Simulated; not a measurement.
# NaCrO2 (R-3m): settings compared

One crystal, NaCrO2, is run at these levels: BLYP, PBE; tasks: relaxation of cell and atoms, single point.

All numbers are computed with an electronic-structure code; they aren't measurements. Logs are shortened: lines on timing, memory, paths and dates and some standing lists are left out, and cuts for length are marked.

### 1 The crystal as given

The structure is trigonal, space group R-3m (No. 166). Conventional cell: a = 2.991 Å, b = 2.991 Å, c = 15.762 Å, α = 90.00°, β = 90.00°, γ = 120.00°. Cr (site symmetry -3m) has 6 O at 2.02 Å as nearest neighbours. Around Na (site symmetry -3m) lie 6 O at 2.34 Å. O (site symmetry 3m) is surrounded by 3 Cr at 2.02 Å.

The cell is a database's computed one.

### 2 Relaxation of cell and atoms, BLYP, collinear spin, ferromagnetic start

input.yaml

```yaml
crystal:
  lattice:
    - [1.4954021916, 0.8633708579, 5.2541103959]
    - [-1.4954021916, 0.8633708579, 5.2541103959]
    - [0.0, -1.7267417157, 5.2541103959]
  atoms:
    - { symbol: Cr, position: [0.0, 0.0, 0.0], spin: 3.0 }
    - { symbol: Na, position: [0.5, 0.5, 0.5] }
    - { symbol: O, position: [0.73280372, 0.73280372, 0.73280372] }
    - { symbol: O, position: [0.26719628, 0.26719628, 0.26719628] }
hamiltonian:
  xc: blyp
  pseudopotentials: { kind: paw }
magnetization:
  spin_polarized: true
kpoints:
  mp_grid: { grid: [10, 10, 10] }
scf:
  occupations: { method: fermi_dirac, width: 0.05 }
output:
  forces: true
  stress: true
  eigenvalues: true
relax:
  f_tol: 0.01
  max_steps: 40
  cell: { stress_tol: 0.05 }
```

Potentials or basis: built-in PAW.

Launch:

```console
dft run input.yaml --threads 2 --pin off --max-ram 5632MiB --backend cpu --events-out ev --progress --plain --runs-dir out
```

Output:

```text
Warning: RAYON_NUM_THREADS=2 ignored (pool sized by the plan → 2); use --threads N
basis.fft_grid_basis auto: the FFT boxes are laid along the combinations [[1, 0, -1], [0, 1, -1], [0, 0, 1]] of the cell's own vectors, 2.991, 2.991 and 5.531 Å long. The dense box has 20×20×40 points. Along the cell's own vectors, as sized, it would have 40×40×40, 4.00 times as many. Of the 12 symmetry operations that the crystal satisfies within crystal.symmetry.tolerance (time reversal apart; of a slab, those that keep its plane) the dense box along the cell's own vectors carries 12, and the one as laid loses 8 of those. basis.fft_grid_basis: typed keeps the cell's own vectors: state it where this run's energies or levels are differenced outside the engine with another run's, or held beside a run that keeps those vectors.
Engine: dft, aarch64-unknown-linux-gnu
Pseudopotentials: kind: paw
Pseudopotential: Cr, paw, valence charge 14, recommended cutoff 420 eV (normal), Cr.paw
Pseudopotential: Na, paw, valence charge 9, recommended cutoff 420 eV (normal), Na.paw
Pseudopotential: O, paw, valence charge 6, recommended cutoff 420 eV (normal), O.paw
Functional definition: BLYP
  parameter beta = 0.0042
  parameter a = 0.04918
  parameter b = 0.132
  parameter c = 0.2533
  parameter d = 0.349
  exchange = b88_x(beta = beta)
  correlation = lyp_c(a = a, b = b, c = c, d = d)
Crystal: 4 atoms, lattice volume = 40.701 Å³
Basis set: ecut = 420 eV, 791 PW (Γ), FFT grids on a1−a3, a2−a3, a3, exchange–correlation on 40×40×80 points (8 copies of the dense FFT grid, shifted against one another)
Bands: 23, of which v1, the nominal top of the filled ones, is band 18 counted from 1 (17 counted from 0)
Symmetry: 12 space group operations
Space group: R-3m (ITA 166), of the structure as read, at distance tolerance 3.4e-5 Å
Magnetic group: BNS 166.97 (UNI 1327), of the structure as read, at distance tolerance 3.4e-5 Å
k-points: 116 of 1000
Non-local potential: Cr, projectors of the file, l = 0: 3, l = 1: 2, l = 2: 3, l = 3: 1
Non-local potential: Na, projectors of the file, l = 0: 3, l = 1: 2, l = 2: 1
Non-local potential: O, projectors of the file, l = 0: 2, l = 1: 2, l = 2: 1
PAW form: soft (Blöchl's): semilocal exchange-correlation on the pseudo side does not see the compensation charge
PAW frozen core: Cr, regenerated for the run's functional, and the local potential with it (the file was generated under x = pbe(κ = 0.804, μ = 0.2195149727645171), c = pbe(β = 0.06672455060314922))
PAW frozen core: Na, regenerated for the run's functional, and the local potential with it (the file was generated under x = pbe(κ = 0.804, μ = 0.2195149727645171), c = pbe(β = 0.06672455060314922))
PAW frozen core: O, regenerated for the run's functional, and the local potential with it (the file was generated under x = pbe(κ = 0.804, μ = 0.2195149727645171), c = pbe(β = 0.06672455060314922))
PAW one-centre angular grid: Cr, 590 points (default); XC on 64 Gauss nodes
PAW one-centre angular grid: Na, 110 points (default); XC on 96 Gauss nodes
PAW one-centre angular grid: O, 110 points (default); XC on 64 Gauss nodes
Initial density: superposition of atomic densities (chi_scale 0.1, normalization cell, long waves kept (reshape's long-wave potential 0.10 eV rms))
Starting moments: Σ|m| = 3 μB on 1 of 4 sites
Initial wavefunctions: pseudopotential atomic-orbital guess
Functional: x = b88, c = lyp
SCF iter   1: F=—  HF=-6016.406786 eV  |F-HF|=—  |Δ(HF+E_count)|=         —  Δρ=5.27e-2 (↑5.27e-2 ↓4.37e-2)  dr2=1.89e0  dr2_m=3.65e-1  M=3.000 μB ∫|m|=3.009 μB  β_m=0.30  ethr=3.10e-3  ⟨swp⟩=5.2  Hψ=19864  notcnv=0
Mixer restart at iter 1: flushing history
preconditioner: auto → none  [insulator: Δε(μ)=0.606 eV  Ē_g=16.245 eV  σ=0.050 eV  W_gap=0.99  n_scr=16 (ndim 8)  ℏωp=29.1 eV  f_vac=0.000  D(μ)=0.00/eV (n_scr^D=0)  ε∞_Penn≈4.2]
SCF iter   2: F=—  HF=-6015.922368 eV  |F-HF|=—  |Δ(HF+E_count)|=   4.84e-1  Δρ=3.98e-2 (↑3.98e-2 ↓2.48e-2)  dr2=3.92e-1  dr2_m=2.28e-1  M=3.000 μB ∫|m|=3.015 μB  β_m=0.44  ethr=3.10e-3  ⟨swp⟩=2.2  Hψ=11200  notcnv=0  defer=167
SCF iter   3: F=—  HF=-6015.847610 eV  |F-HF|=—  |Δ(HF+E_count)|=   7.48e-2  Δρ=1.56e-2 (↑1.55e-2 ↓1.56e-2)  dr2=2.36e-1  dr2_m=3.33e-2  M=3.000 μB ∫|m|=3.017 μB  β_m=0.43  ethr=1.12e-3  ⟨swp⟩=2.0  Hψ=11439  notcnv=0  defer=167
SCF iter   4: F=—  HF=-6015.835375 eV  |F-HF|=—  |Δ(HF+E_count)|=         —  Δρ=6.57e-3 (↑6.57e-3 ↓5.22e-3)  dr2=1.06e-2  dr2_m=7.30e-3  M=3.000 μB ∫|m|=3.023 μB  β_m=0.43  ethr=6.74e-4  ⟨swp⟩=2.1  Hψ=8235  notcnv=0  defer=167
Mixer restart at iter 4: flushing history
SCF iter   5: F=—  HF=-6015.833926 eV  |F-HF|=—  |Δ(HF+E_count)|=   1.45e-3  Δρ=3.27e-3 (↑3.24e-3 ↓3.27e-3)  dr2=5.85e-3  dr2_m=2.22e-3  M=3.000 μB ∫|m|=3.022 μB  β_m=0.48  ethr=3.03e-5  ⟨swp⟩=2.7  Hψ=11556  notcnv=0  defer=180
SCF iter   6: F=—  HF=-6015.835207 eV  |F-HF|=—  |Δ(HF+E_count)|=   1.28e-3  Δρ=2.72e-3 (↑2.72e-3 ↓1.78e-3)  dr2=2.49e-3  dr2_m=1.08e-3  M=3.000 μB ∫|m|=3.023 μB  β_m=0.51  ethr=1.67e-5  ⟨swp⟩=2.1  Hψ=9268  notcnv=0  defer=181
SCF iter   7: F=—  HF=-6015.834982 eV  |F-HF|=—  |Δ(HF+E_count)|=   2.25e-4  Δρ=3.57e-4 (↑3.57e-4 ↓2.95e-4)  dr2=4.67e-5  dr2_m=2.72e-5  M=3.000 μB ∫|m|=3.023 μB  β_m=0.51  ethr=7.10e-6  ⟨swp⟩=2.0  Hψ=10025  notcnv=0  defer=181
[... 93 lines left out ...]
SCF iter   4: F=—  HF=-6015.896139 eV  |F-HF|=—  |Δ(HF+E_count)|=   1.72e-7  Δρ=5.25e-6 (↑3.39e-6 ↓5.25e-6)  dr2=1.64e-8  dr2_m=3.03e-9  M=3.000 μB ∫|m|=3.030 μB  β_m=0.56  ethr=9.41e-11  ⟨swp⟩=2.0  Hψ=9300  notcnv=0
SCF iter   5: F=—  HF=-6015.896139 eV  |F-HF|=—  |Δ(HF+E_count)|=   4.80e-8  Δρ=2.08e-6 (↑1.16e-6 ↓2.08e-6)  dr2=3.06e-9  dr2_m=6.23e-10  M=3.000 μB ∫|m|=3.030 μB  β_m=0.71  ethr=4.68e-11  ⟨swp⟩=2.0  Hψ=7510  notcnv=0
SCF iter   6: F=-6015.896139 eV  HF=-6015.896139 eV  |F-HF|=2.88e-9  |Δ(HF+E_count)|=   1.55e-8  Δρ=1.67e-6 (↑1.01e-6 ↓1.67e-6)  dr2=3.33e-9  dr2_m=1.05e-10  M=3.000 μB ∫|m|=3.030 μB  ethr=8.74e-12  ⟨swp⟩=1.6  Hψ=16354  notcnv=0
SCF 8 converged in 6 iterations: F = -6015.896139 eV  dr2 = 3.33e-9
relax step   8: F+E_penalty+E_count = -6015.89613936 eV  Δ(F+E_penalty+E_count) = +1.064e-4 eV  max|allowed force component| = 1.630e-3 eV/Å  Δτ_max = 0.0005 Å  P = +0.005 GPa  Ω = 43.200 Å³  energy of the carried Pulay correction = -9.706e-4 eV  (6 SCF iters, dr2 threshold 7.90e-9 eV, accepted)
iter 1 solved again at ethr=4.01e-8 eV; its pass at ethr=3.10e-3 eV (dr2=1.40e-5 eV) is discarded
SCF iter   1: F=—  HF=-6015.896103 eV  |F-HF|=—  |Δ(HF+E_count)|=         —  Δρ=1.95e-4 (↑1.95e-4 ↓1.44e-4)  dr2=1.14e-6  dr2_m=4.52e-7  M=3.000 μB ∫|m|=3.030 μB  β_m=0.65  ethr=4.01e-8  ⟨swp⟩=3.0  Hψ=34473  notcnv=0
SCF iter   2: F=—  HF=-6015.896997 eV  |F-HF|=—  |Δ(HF+E_count)|=   8.93e-4  Δρ=6.86e-5 (↑6.86e-5 ↓5.07e-5)  dr2=2.02e-7  dr2_m=5.57e-8  M=3.000 μB ∫|m|=3.030 μB  β_m=0.60  ethr=3.25e-9  ⟨swp⟩=2.0  Hψ=8692  notcnv=0
SCF iter   3: F=—  HF=-6015.897119 eV  |F-HF|=—  |Δ(HF+E_count)|=   1.23e-4  Δρ=1.38e-5 (↑1.38e-5 ↓1.16e-5)  dr2=8.75e-8  dr2_m=1.64e-9  M=3.000 μB ∫|m|=3.030 μB  β_m=0.51  ethr=5.79e-10  ⟨swp⟩=2.0  Hψ=8700  notcnv=0
SCF iter   4: F=—  HF=-6015.897123 eV  |F-HF|=—  |Δ(HF+E_count)|=   3.54e-6  Δρ=1.66e-6 (↑1.66e-6 ↓1.01e-6)  dr2=1.12e-9  dr2_m=1.09e-10  M=3.000 μB ∫|m|=3.030 μB  β_m=0.51  ethr=2.50e-10  ⟨swp⟩=2.0  Hψ=7507  notcnv=0
SCF iter   5: F=—  HF=-6015.897125 eV  |F-HF|=—  |Δ(HF+E_count)|=   2.24e-6  Δρ=6.14e-7 (↑6.14e-7 ↓4.90e-7)  dr2=2.70e-10  dr2_m=1.43e-11  M=3.000 μB ∫|m|=3.030 μB  β_m=0.52  ethr=3.19e-12  ⟨swp⟩=2.1  Hψ=9177  notcnv=0
SCF iter   6: F=—  HF=-6015.897125 eV  |F-HF|=—  |Δ(HF+E_count)|=   1.91e-9  Δρ=2.81e-7 (↑2.81e-7 ↓2.23e-7)  dr2=3.93e-11  dr2_m=5.26e-12  M=3.000 μB ∫|m|=3.030 μB  β_m=0.63  ethr=1.00e-12  ⟨swp⟩=2.0  Hψ=7720  notcnv=0
SCF iter   7: F=—  HF=-6015.897125 eV  |F-HF|=—  |Δ(HF+E_count)|=  4.23e-10  Δρ=1.71e-7 (↑1.34e-7 ↓1.71e-7)  dr2=4.52e-11  dr2_m=4.80e-13  M=3.000 μB ∫|m|=3.030 μB  β_m=0.72  ethr=1.00e-12  ⟨swp⟩=2.0  Hψ=6610  notcnv=0
SCF iter   8: F=-6015.897125 eV  HF=-6015.897125 eV  |F-HF|=3.64e-12  |Δ(HF+E_count)|=    0.00e0  Δρ=5.91e-8 (↑4.06e-8 ↓5.91e-8)  dr2=5.40e-12  dr2_m=6.53e-14  M=3.000 μB ∫|m|=3.030 μB  ethr=1.00e-12  ⟨swp⟩=2.2  Hψ=15467  notcnv=0
SCF 9 converged in 8 iterations: F = -6015.897125 eV  dr2 = 5.40e-12
relax step   9: F+E_penalty+E_count = -6015.89712497 eV  Δ(F+E_penalty+E_count) = -9.856e-4 eV  max|allowed force component| = 1.532e-3 eV/Å  Δτ_max = 0.0000 Å  P = +0.021 GPa  Ω = 43.200 Å³  stress off target by 2.68e-2 GPa  SCF on the basis re-selected at this cell (its energy is not comparable with the rows above)  (8 SCF iters)
basis re-selected at this cell: Δ(F+E_penalty+E_count) = -9.856e-4 eV, ΔP = +0.015 GPa vs the last step (what re-selecting the basis moved, of the pressure what is left beyond the Pulay correction that the steps carried, after the strain that the cell walked since its last selection, with what the two solves' SCF thresholds leave and, on support functions, any second-order correction that the steps lacked; it is no measure of the basis error at this ecutwfc). This SCF's stress stands 2.68e-2 GPa from its target on what of the cell is left free (relax.cell.stress_tol is 5.00e-2 GPa) and its largest allowed force component is 1.53e-3 eV/Å (relax.f_tol is 1.00e-2 eV/Å): within both
SCF converged after 8 iterations
Magnetization: 3.0000 μB (19.0000 up, 16.0000 down)
Absolute magnetization: 3.0313 μB (∫|ρ↑−ρ↓|, with the PAW one-centre terms)
Spin contamination: 0.0164 ħ² per cell (⟨S²⟩ above its minimum at these occupations)
Per-site moments (μB) at R_I (Å): [(2.463586951665659, 0.8452115041190905), (9.506840651291297e-6, 0.9908061665968673), (0.031472149357804693, 0.845211504119091), (0.03147214935780459, 0.8452115041190905)]
Free energy (F): -6015.897125 eV
Harris-Foulkes:  -6015.897125 eV  (|F-HF|=3.64e-12)
Internal energy: -6015.897125 eV  (E = F + TS)
E sigma→0 (E₀):  -6015.897125 eV
Entropy (-TS):   -0.000000 eV (-0.000 meV/atom)
Fermi energy:    10.741475 eV
--- Per-component energies (eV) ---
  E_band       = -416.661619
  E_kinetic    = 811.972397
  E_local      = -3421.830059  (includes V_loc(G=0)·N_el)
  E_nonlocal   = 291.633110
  E_hartree    = 1331.465127
  E_xc         = -322.740614
  E_vxc        = -410.937746  (∫ρ·V_xc dr)
  E_paw        = -1793.066131  (= ΣΔE_a)
  E_vpaw       = -350.434763  (= ΣTr[D̂ρ^β])
  E_aug_tail   = 0.005108  (compensation charges beyond the density's cutoff)
  E_ewald      = -2913.358864
  E_core_change = 0.022802  (= ΣΔE_core)
  E_smearing   = -0.000000  (= −TS)
  E_closure    = 0.000000  (closes the sum)
  Σ components = -6015.897125   (vs F -6015.897125, Δ=0.00e0)
--- Forces (eV/Å), atoms counted from 1 ---
  atom   1  Cr    -0.00000000    -0.00000000    -0.00000000
  atom   2  Na    -0.00000000     0.00000000     0.00000000
  atom   3  O      0.00000000     0.00000000     0.00153219
  atom   4  O     -0.00000000    -0.00000000    -0.00153219
  max |Σ_I F_I| component: 3.47e-18 eV/Å
--- Stress (GPa, compression-positive) ---
        0.017352       0.000000      -0.000000
        0.000000       0.017352       0.000000
       -0.000000       0.000000       0.026823
  P = ⅓ Tr σ = 0.0205 GPa (0.205 kbar)
--- Band table (eV; the first three rows and the last of 232) ---
  k-point 0 ↑: bands = ["-62.7134", "-41.4968", "-34.1235", "-34.0641", "-34.0641", "-13.6089", "-13.5166", "-13.5166", "-9.0416", "-7.6865", "3.7788", "5.1767", "5.1767", "7.5186", "7.7924", "7.7924", "8.9008", "8.9008", "9.8099", "12.6531", "12.6531", "13.1306", "17.2358"]
  k-point 1 ↑: bands = ["-62.7120", "-41.4950", "-34.1213", "-34.0767", "-34.0670", "-13.6018", "-13.5385", "-13.5208", "-8.9478", "-7.7033", "3.9269", "5.0420", "5.2420", "7.1840", "7.5207", "7.6157", "9.0542", "9.1306", "9.8378", "12.4076", "12.6195", "13.5800", "17.6390"]
  k-point 2 ↑: bands = ["-62.7086", "-41.4901", "-34.1157", "-34.1093", "-34.0744", "-13.5957", "-13.5820", "-13.5317", "-8.6984", "-7.7445", "4.3022", "4.8176", "5.4049", "6.0949", "7.0802", "7.6735", "9.1564", "9.4417", "9.8850", "11.9899", "12.5652", "14.6468", "18.3941"]
  k-point 115 ↓: bands = ["-59.7577", "-41.4977", "-31.2208", "-31.2208", "-31.1999", "-13.6233", "-13.5176", "-13.5176", "-8.7922", "-7.8071", "4.9522", "5.6696", "5.6696", "6.4041", "7.7655", "7.7655", "11.8778", "11.8778", "12.5499", "13.9373", "13.9373", "15.0179", "16.4261"]
--- Relaxed structure (7 steps of the walk, 7 accepted, 2 SCFs on fresh bases) ---
  F+E_penalty+E_count = -6015.89712497 eV   max|allowed force component| = 1.532e-3 eV/Å   (the final SCF, on the basis selected at the relaxed cell)
  cell:  # Å, volume = 43.2005 Å³
    - [1.5249399760688378, 0.8804245056983764, 5.362810466693508]
    - [-1.5249399760688378, 0.8804245056983764, 5.362810466693508]
    - [-7.551238978016875e-34, -1.7608490113457183, 5.3628104667018865]
  atoms:
    - { symbol: Cr, position: [1.6766192537606048e-20, 1.676619253760604e-20, 1.6766192539290755e-20] }
    - { symbol: Na, position: [0.5000000000000001, 0.5000000000000001, 0.49999999999999994] }
    - { symbol: O, position: [0.731791748074544, 0.731791748074544, 0.731791748074544] }
    - { symbol: O, position: [0.26820825192545616, 0.26820825192545616, 0.26820825192545616] }
```

Wall time 88 s (2 threads of Arm Neoverse V1, shared host); peak memory 0.48 GiB.

What came out:

```
Free energy                            : -6015.8971 eV
Relaxed volume                         : 10.80 Å³/atom
Relaxed cell                           : a = 5.644 Å, b = 5.644 Å, c = 5.644 Å, α = 31.35°, β = 31.35°, γ = 31.35°
Space group after relaxing (to 0.05 Å) : R-3m (No. 166)
Energy gained by relaxing              : 15.5 meV/atom
Ionic steps                            : 9
Pressure after relaxing                : 0.0 GPa
Band gap on the k mesh                 : 1.41 eV, indirect (least direct gap 1.67 eV)
Net moment                             : 3.00 μB per cell
Absolute moment                        : 3.03 μB per cell
Site moments                           : Cr +2.46; Na +0.00; O +0.03 μB
```

The path:
```
step  energy change (eV)  largest force (eV/Å)  volume (Å³)
   1              0.0000                0.1934        40.70
   2             -0.0412                0.0971        42.00
   3             -0.0469                0.0105        42.95
   4             -0.0467                0.0020        43.00
   5             -0.0468                0.0001        43.00
   6             -0.0617                0.0020        43.00
   7             -0.0612                0.0019        43.18
   8             -0.0611                0.0016        43.20
   9             -0.0621                0.0015        43.20
```

Final structure:
```
Cr Na O
1.0
     1.52494    0.88042    5.36281
    -1.52494    0.88042    5.36281
     0.00000   -1.76085    5.36281
Cr Na O
1 1 2
Direct
  0.00000 0.00000 0.00000
  0.50000 0.50000 0.50000
  0.73179 0.73179 0.73179
  0.26821 0.26821 0.26821
```

Levels at points of the mesh, in eV from the valence-band top:
Spin up:
```
              k point  band 17  band 18  band 19  band 20  band 21  band 22
   (0.00, 0.00, 0.00)    -1.09    -1.09    -0.18     2.66     2.66     3.14
  (0.00, 0.00, -0.50)    -0.99    -0.48    -0.24     2.24     2.65     8.07
 (0.00, -0.50, -0.50)    -1.13    -0.48    -0.25     2.37     2.67     6.72
(-0.50, -0.50, -0.50)    -1.08    -1.08    -0.09     2.70     2.70     4.90
```
Spin down:
| k point | band 12 | band 13 | band 14 | band 15 | band 16 | band 17 | band 18 | band 19 | band 20 | band 21 |
| --- | --- | --- | --- | --- | --- | --- | --- | --- | --- | --- |
| (0.00, 0.00, 0.00) | -4.35 | -4.35 | -2.40 | -2.17 | -2.17 | 1.88 | 1.88 | 2.61 | 3.39 | 3.91 |
| (0.00, 0.00, -0.50) | -4.82 | -3.98 | -3.84 | -3.22 | -3.18 | 1.60 | 2.74 | 2.76 | 3.65 | 3.97 |
| (0.00, -0.50, -0.50) | -4.91 | -3.98 | -3.55 | -3.19 | -2.96 | 1.41 | 2.74 | 2.78 | 3.74 | 3.98 |
| (-0.50, -0.50, -0.50) | -4.32 | -4.32 | -3.59 | -2.22 | -2.22 | 1.89 | 1.89 | 2.56 | 3.95 | 3.95 |

Caveat: the plane-wave basis is chosen anew once the cell has moved, so the energies of steps on either side of that aren't comparable; the pressure holds a Pulay correction of +0.8 GPa for the finite cutoff; a cell with one magnetic atom can't hold antiferromagnetic order, which such compounds often take; the PAW data sets come from PBE, with cores solved anew for the run's functional, which leaves a small shift of forces and pressure. BLYP gaps usually lie below the measured ones, often by a third to a half.

[end of part 1 of 2]
